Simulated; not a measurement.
# CeThO4 (P4/mmm): zero-pressure volume and bulk modulus with r²SCAN + D4

One table from this session's results is given with a row withheld; the runs are named, their logs left out.

Method: DFT r²SCAN + D4, scalar-relativistic, plane waves, PAW.

11 further runs of the same task are left out: 11 set aside as unsound or not needed.

## The structure to begin with

Symmetry: P4/mmm, No. 123, tetragonal system. Conventional cell: a = 3.921 Å, b = 3.921 Å, c = 5.541 Å, α = 90.00°, β = 90.00°, γ = 90.00°. Ce (site symmetry 4/mmm) has 8 O at 2.39 Å as nearest neighbours. Around O (site symmetry 2mm) lie 2 Ce at 2.39 Å and 2 Th at 2.41 Å. Around Th (site symmetry 4/mmm) lie 8 O at 2.41 Å.

As a file:

```cif
data_structure
_symmetry_space_group_name_H-M 'P 1'
_symmetry_Int_Tables_number 1
_cell_length_a 3.9208
_cell_length_b 3.9208
_cell_length_c 5.5414
_cell_angle_alpha 90.000
_cell_angle_beta 90.000
_cell_angle_gamma 90.000
_cell_volume 85.19
loop_
_atom_site_label
_atom_site_type_symbol
_atom_site_fract_x
_atom_site_fract_y
_atom_site_fract_z
_atom_site_occupancy
Ce1 Ce 0.50000 0.50000 0.50000 1
O1 O 0.00000 0.50000 0.74629 1
O2 O 0.50000 0.00000 0.25371 1
O3 O 0.00000 0.50000 0.25371 1
O4 O 0.50000 0.00000 0.74629 1
Th1 Th 0.00000 0.00000 0.00000 1
```

This cell comes from an earlier session at PBE: 14.198 Å³/atom at 0.01 GPa, on a 6×6×4 mesh, mesh gap 1.67 eV.

The first run:

input.yaml reads:

```yaml
crystal:
  lattice:
    - [3.920780699, 0.0, 0.0]
    - [0.0, 3.920780699, 0.0]
    - [0.0, 0.0, 5.5414359275]
  atoms:
    - { symbol: Ce, position: [0.5, 0.5, 0.5] }
    - { symbol: O, position: [0.0, 0.5, 0.7462865823] }
    - { symbol: O, position: [0.5, 0.0, 0.2537134177] }
    - { symbol: O, position: [0.0, 0.5, 0.2537134177] }
    - { symbol: O, position: [0.5, 0.0, 0.7462865823] }
    - { symbol: Th, position: [0.0, 0.0, 0.0] }
basis:
  ecutwfc: 500
  ecutrho_ratio: 4
kpoints:
  mp_grid: { grid: [6, 6, 4] }
hamiltonian:
  xc: r2scan
  dispersion: d4
scf:
  occupations: { method: gaussian, width: 0.05 }
output:
  forces: true
  stress: true
  eigenvalues: true
relax:
  f_tol: 0.02
  max_steps: 40
  cell: { stress_tol: 0.2, fix: [volume] }
```

Command:

```
> dft run input.yaml --threads 8 --pin off --max-ram 12288MiB --backend cpu --events-out ev --progress --plain --runs-dir out
```

Among the steps run: At the given cell; Stepping to 13.891 Å³/atom; Stepping to 13.957 Å³/atom; Volume × 0.98 of the new zero; Volume × 1.02 of the new zero; Volume × 1.04 of the new zero; Volume × 1.06 of the new zero.

One of the session's tables, all rows but one given; the rest of the session is left out.

It belongs to the step «Energy and pressure against volume». 

```
volume (Å³/atom)  energy (meV/atom)  pressure (GPa)
          13.678               3.55            4.15
          13.957               0.00            0.00
          14.236                  ?               ?
          14.515              12.77           -7.08
          14.794              27.77          -10.09
```

**Question.** Estimate the row for volume (Å³/atom) = 14.236.

Worked estimate for «energy (meV/atom)». A straight line through the neighbours (13.957, 0.00) and (14.515, 12.77) gives 0.00 + (12.77 − 0.00) × (14.236 − 13.957) / (14.515 − 13.957) = 6.38; a parabola fitted to 4 rows on both sides gives 3.29.

**Answer.** energy (meV/atom): 3.31; pressure (GPa): -3.73. In «energy (meV/atom)» the line misses by +3.07 and the parabola by -0.02.

Cost: 8 of the runs behind this (inputs of 6 atoms) took 4.3 to 26 s of wall time each (median 25 s), on 8 threads of Arm Neoverse N1. Among them: PBE fixed-volume relaxation, 4.3 s. The hosts were shared, and the program was a development build.
